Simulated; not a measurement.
Crystal: CrB4.

```
CELL_PARAMETERS angstrom
-1.43585 2.37410 2.74280
1.43585 -2.37410 2.74280
1.43585 2.37410 -2.74280
ATOMIC_POSITIONS crystal
Cr 0.00000 0.00000 0.00000
B 0.53740 0.34410 0.19330
B 0.46260 0.65590 0.80670
B 0.84920 0.65590 0.19330
B 0.15080 0.34410 0.80670
```

Base run:

* Program: an electronic-structure code
* Functional: PBEsol
* Potentials or basis: built-in PAW
* Cutoff: 420 eV (not typed: the program's choice for these potentials)
* k mesh: 9 × 9 × 9
* Occupations: fermi-dirac, width 0.05 eV
* Spin: collinear spin, ferromagnetic start
* Starting moments: [0.8, 0.0, 0.0, 0.0, 0.0] μB
* Fixed moment: 0.8 μB

Its results: pressure -4.3 GPa; site moments Cr +0.61; B +0.01 μB; largest force 0.656 eV/Å.

Q: The run is repeated on the same cell with these changes: fixed moment from 0.8 μB to 6 μB; moments at the start from [0.8, 0.0, 0.0, 0.0, 0.0] to [6.0, 0.0, 0.0, 0.0, 0.0]. What comes out?

A: Pressure 52.5 GPa; site moments Cr +2.87; B +0.28 μB; largest force 0.428 eV/Å.

Caveats: the total moment is fixed, so each spin has its own Fermi level; a cell with one magnetic atom can't hold antiferromagnetic order, which such compounds often take; the PAW data sets come from PBE, with cores solved anew for the run's functional, which leaves a small shift of forces and pressure; the thresholds are loose for stress; the pressure on the cell as given is tens of GPa (some runs).

Of two timed runs behind this (PBEsol single point; inputs of 5 atoms), the shorter took 17 s of wall time and the longer 25 s, on 2 threads of Intel Xeon at 2.5 GHz (Skylake/Cascade Lake). Launch command: `dft run input.yaml --threads 2 --pin off --max-ram 5632MiB --backend cpu --events-out ev --progress --plain --runs-dir out`. The hosts were shared, so the times are rough. The program was a development build.
